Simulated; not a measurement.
**Cu: the effect of functional**

Crystal: Cu.

```
CELL_PARAMETERS angstrom
1.22653 -4.00271 0.00000
1.22653 4.00271 0.00000
0.00000 0.00000 2.49189
ATOMIC_POSITIONS crystal
Cu 0.86613 0.13387 0.75000
Cu 0.13387 0.86613 0.25000
```

This isn't the form of Cu at room conditions, which is fcc.

The cell isn't the ideal one: volume scaled by 1.02.

Alike in all runs:

| Item | Value |
| --- | --- |
| Program | unnamed code |
| Task | single point |
| Potentials or basis | all-electron LAPW, scalar-relativistic |
| Basis error allowed | 0.001 eV/atom |
| k mesh | 11 × 11 × 11 |
| Occupations | fermi-dirac, width 0.05 eV |
| Spin | no spin polarisation |

```csv
functional,cutoff,pressure (GPa),largest force (eV/Å)
LDA,325 eV (chosen from the basis error),-10.1,0.07
PBEsol,324 eV (chosen from the basis error),-4.3,0.03
r2SCAN,324 eV (chosen from the basis error),?,?
```

**Question.** What does the run with functional r2SCAN give?

**Answer.** Pressure -2.6 GPa; largest force 0.02 eV/Å.

Timing: 3 timed runs behind this (inputs of 2 atoms) took 92 s to 1.8 min of wall time each, on one thread of Intel Xeon at 2.5 GHz (Skylake/Cascade Lake). The hosts were shared, and the program was a development build.
